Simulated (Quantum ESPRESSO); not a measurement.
# LiO (P4/mmm) in Quantum ESPRESSO: single point with PBE

Aim: the single point of LiO with PBE.

Program: Quantum ESPRESSO 7.5. These are calculated values, not measurements. Logs are shortened: lines on timing, memory, paths and dates and some standing lists are left out, and cuts for length are marked.

### 1 The structure

Symmetry: P4/mmm, No. 123, tetragonal system. Conventional cell: a = 2.672 Å, b = 2.672 Å, c = 2.132 Å, α = 90.00°, β = 90.00°, γ = 90.00°. O (site symmetry 4/mmm) is surrounded by 2 O at 2.13 Å and 8 Li at 2.17 Å. Li (site symmetry 4/mmm) is surrounded by 2 Li at 2.13 Å and 8 O at 2.17 Å.

The cell comes from a database or a generator and needn't be the stable form of this composition.

### 2 Single point, PBE

Input file run.py:

```python
import numpy as np
from ase.calculators.espresso import Espresso, EspressoProfile
from ase import Atoms

atoms = Atoms(['O', 'Li'],
              cell=[[2.671606, 0.0, 0.0], [0.0, 2.671606, 0.0], [0.0, 0.0, 2.131882]],
              scaled_positions=[[0.5, 0.5, 0.5], [0.0, 0.0, 0.0]],
              pbc=True)

input_data = {
    'control': {'calculation': 'scf', 'prefix': 'pwscf', 'outdir': './tmp', 'tprnfor': True, 'tstress': True, 'disk_io': 'nowf'},
    'system': {'ecutwfc': 55.0, 'ecutrho': 440.0, 'nbnd': 10, 'occupations': 'smearing', 'smearing': 'fd', 'degauss': 0.00367493},
    'electrons': {'conv_thr': 4e-10, 'electron_maxstep': 120, 'mixing_beta': 0.5},
}
pseudopotentials = {'O': 'O.pbe-n-kjpaw_psl.0.1.UPF', 'Li': 'li_pbe_v1.4.uspp.F.UPF'}
profile = EspressoProfile(command='pw.x', pseudo_dir='pseudo')
dft = Espresso(profile=profile, input_data=input_data, pseudopotentials=pseudopotentials, kpts=(10, 10, 12), koffset=(0, 0, 0))
atoms.calc = dft

print(f'energy {atoms.get_potential_energy():.8f} eV')
print('forces (eV/A)')
print(np.round(atoms.get_forces(), 6))
print('stress (eV/A^3, Voigt)')
print(np.round(atoms.get_stress(), 8))
print(f'Fermi level {dft.get_fermi_level():.4f} eV')
```

Potentials or basis: SSSP 1.3 efficiency PBE.

The run is started by

```bash
$ OMP_NUM_THREADS=1 python run.py
```

The program printed:

```text
energy -763.88613864 eV
forces (eV/A)
[[0. 0. 0.]
 [0. 0. 0.]]
stress (eV/A^3, Voigt)
[-0.00047652 -0.00047652  0.03216582 -0.         -0.         -0.        ]
Fermi level 4.4324 eV
```

espresso.pwi:

```text
&CONTROL
   calculation      = 'scf'
   tstress          = .true.
   tprnfor          = .true.
   outdir           = './tmp'
   prefix           = 'pwscf'
   disk_io          = 'nowf'
   pseudo_dir       = 'pseudo'
/
&SYSTEM
   nbnd             = 10
   ecutwfc          = 55.0
   ecutrho          = 440.0
   occupations      = 'smearing'
   degauss          = 0.00367493
   smearing         = 'fd'
   ntyp             = 2
   nat              = 2
   ibrav            = 0
/
&ELECTRONS
   electron_maxstep = 120
   conv_thr         = 4e-10
   mixing_beta      = 0.5
/
&IONS
/
&CELL
/
&FCP
/
&RISM
/
ATOMIC_SPECIES
O 15.999 O.pbe-n-kjpaw_psl.0.1.UPF
Li 6.94 li_pbe_v1.4.uspp.F.UPF

K_POINTS automatic
10 10 12  0 0 0

CELL_PARAMETERS angstrom
2.67160600000000 0.00000000000000 0.00000000000000
0.00000000000000 2.67160600000000 0.00000000000000
0.00000000000000 0.00000000000000 2.13188200000000

ATOMIC_POSITIONS angstrom
O 1.3358030000 1.3358030000 1.0659410000  
Li 0.0000000000 0.0000000000 0.0000000000
```

espresso.pwo:

```text
This program is part of the open-source Quantum ESPRESSO suite
     for quantum simulation of materials; please cite
         "P. Giannozzi et al., J. Phys.:Condens. Matter 21 395502 (2009);
         "P. Giannozzi et al., J. Phys.:Condens. Matter 29 465901 (2017);
         "P. Giannozzi et al., J. Chem. Phys. 152 154105 (2020);
     in publications or presentations arising from this work. More details at

Warning: card &CELL ignored
Warning: card &FCP ignored
Warning: card &RISM ignored

     file O.pbe-n-kjpaw_psl.0.1.UPF: wavefunction(s)  2P renormalized
     Message from routine setup:
     using ibrav=0 with symmetry is DISCOURAGED, use correct ibrav instead

     G-vector sticks info
     --------------------
     sticks:   dense  smooth     PW     G-vecs:    dense   smooth      PW
     Sum         885     437    145                16007     5679    1099

     Using Slab Decomposition

     bravais-lattice index     =            0
     lattice parameter (alat)  =       5.0486  a.u.
     unit-cell volume          =     102.6844 (a.u.)^3
     number of atoms/cell      =            2
     number of atomic types    =            2
     number of electrons       =         9.00
     number of Kohn-Sham states=           10
     kinetic-energy cutoff     =      55.0000  Ry
     charge density cutoff     =     440.0000  Ry
     scf convergence threshold =      4.0E-10
     mixing beta               =       0.5000
     number of iterations used =            8  plain     mixing
     Exchange-correlation=  SLA  PW   PBX  PBC
                           (   1   4   3   4   0   0   0)

     celldm(1)=   5.048604  celldm(2)=   0.000000  celldm(3)=   0.000000
     celldm(4)=   0.000000  celldm(5)=   0.000000  celldm(6)=   0.000000

     crystal axes: (cart. coord. in units of alat)
               a(1) = (   1.000000   0.000000   0.000000 )
               a(2) = (   0.000000   1.000000   0.000000 )
               a(3) = (   0.000000   0.000000   0.797978 )

     reciprocal axes: (cart. coord. in units 2 pi/alat)
               b(1) = (  1.000000  0.000000  0.000000 )
               b(2) = (  0.000000  1.000000  0.000000 )
               b(3) = (  0.000000  0.000000  1.253168 )

     PseudoPot. # 1 for O  read from file:
     O.pbe-n-kjpaw_psl.0.1.UPF
     Pseudo is Projector augmented-wave + core cor, Zval =  6.0
     Generated using "atomic" code by A. Dal Corso  v.5.0.99 svn rev. 10869
     Shape of augmentation charge: BESSEL
     Using radial grid of 1095 points,  4 beta functions with:
                l(1) =   0
                l(2) =   0
                l(3) =   1
                l(4) =   1
     Q(r) pseudized with 0 coefficients

     PseudoPot. # 2 for Li read from file:
     li_pbe_v1.4.uspp.F.UPF
     Pseudo is Ultrasoft, Zval =  3.0
     Generated by new atomic code, or converted to UPF format
     Using radial grid of  751 points,  5 beta functions with:
                l(1) =   0
                l(2) =   0
                l(3) =   0
                l(4) =   1
                l(5) =   1
     Q(r) pseudized with 10 coefficients,  rinner =    1.150   1.150   1.150

     atomic species   valence    mass     pseudopotential
     O                 6.00    15.99900     O ( 1.00)
     Li                3.00     6.94000     Li( 1.00)

     16 Sym. Ops., with inversion, found

   Cartesian axes

     site n.     atom                  positions (alat units)
         1        O      tau(   1) = (   0.5000000   0.5000000   0.3989888  )
         2        Li     tau(   2) = (   0.0000000   0.0000000   0.0000000  )

     number of k points=   147  Fermi-Dirac smearing, width (Ry)=  0.0037

     Number of k-points >= 100: set verbosity='high' to print them.

     Dense  grid:    16007 G-vectors     FFT dimensions: (  36,  36,  27)

     Smooth grid:     5679 G-vectors     FFT dimensions: (  24,  24,  20)

     Check: negative core charge=   -0.000001

     Initial potential from superposition of free atoms

     starting charge       8.5493, renormalised to       9.0000
     Starting wfcs are    9 randomized atomic wfcs +    1 random wfcs

     Self-consistent Calculation

     iteration #  1     ecut=    55.00 Ry     beta= 0.50
     Davidson diagonalization with overlap
     ethr =  1.00E-02,  avg # of iterations =  5.1

     Threshold (ethr) on eigenvalues was too large:
     Diagonalizing with lowered threshold

     Davidson diagonalization with overlap
     ethr =  5.87E-04,  avg # of iterations =  1.5

     total energy              =     -56.14556594 Ry
     estimated scf accuracy    <       0.05404317 Ry

     iteration #  2     ecut=    55.00 Ry     beta= 0.50
     Davidson diagonalization with overlap
     ethr =  6.00E-04,  avg # of iterations =  1.1
[... 43 lines left out ...]
     total energy              =     -56.14460054 Ry
     estimated scf accuracy    <          5.1E-10 Ry

     iteration #  9     ecut=    55.00 Ry     beta= 0.50
     Davidson diagonalization with overlap
     ethr =  5.71E-12,  avg # of iterations =  3.9

     End of self-consistent calculation

     Number of k-points >= 100: set verbosity='high' to print the bands.

     the Fermi energy is     4.4324 ev

!    total energy              =     -56.14460054 Ry
     estimated scf accuracy    <          4.8E-11 Ry
     smearing contrib. (-TS)   =      -0.00068073 Ry
     internal energy E=F+TS    =     -56.14391981 Ry

     The total energy is F=E-TS. E is the sum of the following terms:
     one-electron contribution =     -11.99402944 Ry
     hartree contribution      =       9.46519681 Ry
     xc contribution           =     -10.80479133 Ry
     ewald contribution        =     -33.27221148 Ry
     one-center paw contrib.   =      -9.53808437 Ry

     convergence has been achieved in   9 iterations

     Forces acting on atoms (cartesian axes, Ry/au):

     atom    1 type  1   force =     0.00000000    0.00000000    0.00000000
     atom    2 type  2   force =     0.00000000    0.00000000    0.00000000

     Total force =     0.000000     Total SCF correction =     0.000000

     Computing stress (Cartesian axis) and pressure

          total   stress  (Ry/bohr**3)                   (kbar)     P=      -16.67
   0.00000519   0.00000000   0.00000000            0.76        0.00        0.00
   0.00000000   0.00000519   0.00000000            0.00        0.76        0.00
   0.00000000   0.00000000  -0.00035033            0.00        0.00      -51.54

=------------------------------------------------------------------------------=
   JOB DONE.
=------------------------------------------------------------------------------=
```

Run time: 11 s. Hardware: 1 thread of Arm Neoverse V2, shared host; peak memory 0.08 GiB.

Results:

| Item | Value |
| --- | --- |
| Free energy | -763.8862 eV |
| Pressure | -1.7 GPa |
| Band gap on the k mesh | none (metal or under the smearing width) |

Caveat: an odd number of electrons without spin polarisation forces a metal; a magnetic or distorted state may lie lower.

### 3 For comparison

An earlier run on the cell as given: functional PBE; potentials or basis SSSP 1.3 efficiency PBE; cutoff 748 eV; density cutoff 5987 eV; k mesh 10 × 10 × 12; occupations fermi-dirac, width 0.05 eV; no spin polarisation.

- Pressure: -1.7 GPa
- Band gap on the k mesh: none (metal or under the smearing width)
